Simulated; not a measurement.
Polymorphs of Y2GeRh3

The calculation used an electronic-structure code, DFT PBE, scalar-relativistic, plane waves, PAW. Settings: cutoff 420 eV, Γ-centred meshes no coarser than 0.19 Å⁻¹ for metals and 0.3 Å⁻¹ for insulators (2π included), Gaussian smearing.

Temperature and zero-point effects are left out. Only the structures computed here compete, so a lower one can exist. For metals, differences of a few meV/atom aren't resolved. No run is spin-polarised.

```json
{"#": "1", "started from": "database cell", "space group": "R-3m (No. 166)", "atoms": "6", "V (Å³/atom)": "18.0", "ΔE (meV/atom)": "0", "gap on mesh (eV)": "0.00"}
{"#": "2", "started from": "sites of a reported LaAl3Pd2 cell", "space group": "P6/mmm (No. 191)", "atoms": "6", "V (Å³/atom)": "21.0", "ΔE (meV/atom)": "769", "gap on mesh (eV)": "0.00"}
```

The lowest structure: Space group R-3m (No. 166), trigonal, a = 5.598 Å, c = 11.930 Å. Around Y lie 3 Rh at 2.92 Å, 1 Y at 3.08 Å, 6 Rh at 3.20 Å, 3 Ge at 3.26 Å and 3 Y at 3.35 Å; Ge is coordinated by 6 Rh at 2.56 Å and 6 Y at 3.26 Å; Rh is coordinated by 2 Ge at 2.56 Å, 4 Rh at 2.80 Å, 2 Y at 2.92 Å and 4 Y at 3.20 Å. Its energy against the elements is -0.88 eV/atom. The zero of energy is the lowest elemental structures computed at the same level; no fitted shifts are applied.

```cif
data_structure
_symmetry_space_group_name_H-M 'R-3m:H'
_symmetry_Int_Tables_number 166
_cell_length_a 5.5978
_cell_length_b 5.5978
_cell_length_c 11.9301
_cell_angle_alpha 90.000
_cell_angle_beta 90.000
_cell_angle_gamma 120.000
_cell_volume 323.74
loop_
_atom_site_label
_atom_site_type_symbol
_atom_site_symmetry_multiplicity
_atom_site_Wyckoff_symbol
_atom_site_fract_x
_atom_site_fract_y
_atom_site_fract_z
_atom_site_occupancy
Y1 Y 6 c 0.33333 0.66667 0.29588 1
Ge1 Ge 3 a 0.00000 0.00000 0.00000 1
Rh1 Rh 9 d 0.16667 0.33333 0.83333 1
```

The second: Space group P6/mmm (No. 191), hexagonal, a = 5.736 Å, c = 4.425 Å. Y is coordinated by 6 Rh at 2.76 Å, 3 Y at 3.31 Å and 3 Ge at 3.31 Å; Ge is coordinated by 6 Y at 3.31 Å and 12 Rh at 3.62 Å; Rh has 4 Y at 2.76 Å and 4 Rh at 2.87 Å.

Cost: 8 of the runs behind this needed 1.4 s to 5.9 min of wall time each (median 11 s), on 1 to 4 threads of various Arm Neoverse and Intel Xeon processors (where recorded). Launch command of the longest: `dft run input.yaml --threads 1 --pin off --max-ram 2560MiB --backend cpu --events-out ev --progress --plain --runs-dir out`. Some hosts were shared with other jobs. The program was a development build.
